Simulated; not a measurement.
**NbIr under changes of volume**

One of the cells (15.684 Å³/atom); the others are scaled copies at fixed shape and fractional positions:

```
Ir Nb
1.0
     2.85035    0.00000    0.00000
     0.00000    2.85035    0.00000
     0.00000    0.00000    3.86100
Ir Nb
1 1
Direct
  0.00000 0.00000 0.00000
  0.50000 0.50000 0.50000
```

- Program: an electronic-structure code
- Functional: BLYP
- Potentials or basis: built-in PAW
- Cutoff: 420 eV (not typed: the program's choice for these potentials)
- k mesh: 9 × 9 × 7
- Occupations: fermi-dirac, width 0.05 eV
- Spin: no spin polarisation

```csv
volume (Å³/atom),energy over the lowest point (meV/atom),pressure (GPa)
14.743,215.76,38.9
15.057,147.52,31.0
15.371,94.00,23.9
15.684,53.73,17.5
15.998,25.41,11.7
16.312,?,?
16.625,0.00,1.8
```

**Question.** What does the run at 16.312 Å³/atom give?

**Answer.** Energy over the lowest point 7.85 meV/atom; pressure 6.5 GPa.

Worked out: A Birch-Murnaghan fit of order 3 (a polynomial in V^(-2/3)) to the other rows has its minimum at 16.74 Å³/atom, just outside them, with B0 = V·E''(V) = 231 GPa and B' = 4.3 at fixed shape and positions, which overstates the stiffness. It gives 7.81 meV/atom at 16.312 Å³/atom, against the run's 7.85, and -dE/dV = 6.4 GPa, against 6.5.

Energies are extrapolated to zero smearing.

Caveats: the PAW data sets come from PBE, with cores solved anew for the run's functional, which leaves a small shift of forces and pressure.

Run times: 7 timed runs behind this (BLYP single point; inputs of 2 atoms) took 1.1 to 1.4 s of wall time each (median 1.1 s), on 2 threads of Arm Neoverse V1. Launch command: `dft run input.yaml --threads 2 --pin off --max-ram 5632MiB --backend cpu --events-out ev --progress --plain --runs-dir out`. The hosts were shared, and the program was a development build.
